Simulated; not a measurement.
# B2O3: further runs on the relaxed cell

An exercise on one series of results from a longer session: the logs are not shown, and one member is left open.

Method: DFT PBEsol, scalar-relativistic, plane waves, PAW.

1 further run of the same task is left out (set aside as unsound or not needed).

### The structure to begin with

It takes space group Cmc2_1 (No. 36, orthorhombic). The conventional cell has a = 7.826 Å, b = 4.624 Å, c = 4.134 Å, α = 90.00°, β = 90.00°, γ = 90.00°. B (site symmetry 1) is surrounded by 4 O at 1.38 to 1.51 Å. Around O (site symmetry m) lie 2 B at 1.38 Å. Around O (site symmetry 1) lie 3 B at 1.50 to 1.51 Å.

Coordinates:

```cif
data_structure
_symmetry_space_group_name_H-M 'P 1'
_symmetry_Int_Tables_number 1
_cell_length_a 4.5450
_cell_length_b 4.5450
_cell_length_c 4.1344
_cell_angle_alpha 90.000
_cell_angle_beta 90.000
_cell_angle_gamma 61.155
_cell_volume 74.81
loop_
_atom_site_label
_atom_site_type_symbol
_atom_site_fract_x
_atom_site_fract_y
_atom_site_fract_z
_atom_site_occupancy
B1 B 0.99368 0.67605 0.56769 1
B2 B 0.00632 0.32395 0.06769 1
B3 B 0.67605 0.99368 0.06769 1
B4 B 0.32395 0.00632 0.56769 1
O1 O 0.24484 0.75516 0.50000 1
O2 O 0.75516 0.24484 0.00000 1
O3 O 0.07910 0.33969 0.41861 1
O4 O 0.92090 0.66031 0.91861 1
O5 O 0.33969 0.07910 0.91861 1
O6 O 0.66031 0.92090 0.41861 1
```

It is the result of an earlier relaxation at this level (volume 7.48 Å³/atom; gap on the mesh: 8.44 eV).

Set-up of the first run:

input.yaml

```yaml
crystal:
  lattice:
    - [3.9130080901, -2.3120937717, 0.0]
    - [3.9130080901, 2.3120937717, 0.0]
    - [0.0, 0.0, 4.1344148696]
  atoms:
    - { symbol: B, position: [0.9936804681, 0.6760496407, 0.5676901978] }
    - { symbol: B, position: [0.0063195319, 0.3239503593, 0.0676901978] }
    - { symbol: B, position: [0.6760496407, 0.9936804681, 0.0676901978] }
    - { symbol: B, position: [0.3239503593, 0.0063195319, 0.5676901978] }
    - { symbol: O, position: [0.2448366526, 0.7551633474, 0.500003451] }
    - { symbol: O, position: [0.7551633474, 0.2448366526, 3.451e-06] }
    - { symbol: O, position: [0.0791032123, 0.339692539, 0.4186080767] }
    - { symbol: O, position: [0.9208967877, 0.660307461, 0.9186080767] }
    - { symbol: O, position: [0.339692539, 0.0791032123, 0.9186080767] }
    - { symbol: O, position: [0.660307461, 0.9208967877, 0.4186080767] }
basis:
  ecutwfc: 420
kpoints:
  mp_grid: { grid: [6, 6, 6] }
  band_path:
    path:
      - [[0.0, 0.0, 0.0], [0.5, 0.5, 0.0], [0.66271705, 0.33728295, 0.0]]
      - [[0.33728295, -0.33728295, 0.0], [0.0, 0.0, 0.0], [0.0, 0.0, -0.5], [0.33728295, -0.33728295, -0.5]]
      - [[0.66271705, 0.33728295, -0.5], [0.5, 0.5, -0.5], [0.5, 0.5, 0.0]]
      - [[0.0, 0.0, 0.0], [0.5, 0.0, 0.0], [0.5, 0.0, -0.5], [0.0, 0.0, -0.5], [0.5, 0.5, -0.5]]
    npoints: 14
hamiltonian:
  xc: pbesol
scf:
  occupations: { method: gaussian, width: 0.02 }
  n_extra_bands: 25
output:
  forces: true
  stress: true
  eigenvalues: true
  populations: true
  dos: { projected: true, de: 0.02, nscf_kmesh: { grid: [9, 9, 9] } }
  bader: true
  write_density: true
  write_potential: true
  elf: true
  volumetric_format: npy
```

On the command line:

```bash
> dft run input.yaml --threads 2 --pin off --max-ram 5120MiB --backend cpu --events-out ev --progress --plain --runs-dir out
```

Steps of the session up to this table: Static run: bands, density of states and charges; Seeking the band edges over the whole zone; Eigenvalues a small step from each edge; The cell scaled to 0.97 of its volume; The cell scaled to 1.03 of its volume; Volume × 0.94; Point at V/V0 = 1.06.

One table of the session follows, with a row left open; its other results are not shown here.

It belongs to the step «Fit of the equation of state». 

```
volume (Å³/atom)  energy above the lowest point (meV/atom)  pressure (GPa)  gap on the mesh (eV)
           7.032                                      14.2           10.45                  8.91
           7.257                                         ?               ?                     ?
           7.481                                       0.0            0.01                  8.44
           7.705                                       3.3           -4.63                  8.16
           7.930                                      12.8           -9.01                  7.87
```

**Question.** Estimate the row for volume (Å³/atom) = 7.257.

Worked estimate for «energy above the lowest point (meV/atom)». A straight line through the neighbours (7.032, 14.2) and (7.481, 0.0) gives 14.2 + (0.0 − 14.2) × (7.257 − 7.032) / (7.481 − 7.032) = 7.1; a parabola fitted to 3 rows on both sides gives 3.6.

As computed: energy above the lowest point (meV/atom): 3.5; pressure (GPa): 4.99; gap on the mesh (eV): 8.73. In «energy above the lowest point (meV/atom)» the line misses by +3.6 and the parabola by +0.1.

Run times: 8 of the runs behind this (inputs of 10 atoms) took 7.8 s to 2.1 min of wall time each (median 56 s), on 2 threads of Intel Xeon Platinum 8259CL (Skylake/Cascade Lake). Among them: PBEsol cell relaxation, 54 s; PBEsol fixed-volume relaxation (4 runs), 55 to 63 s each; PBEsol single point, 2.1 min. The times give a sense of scale, and aren't a controlled comparison. The hosts were shared, and the program was a development build.
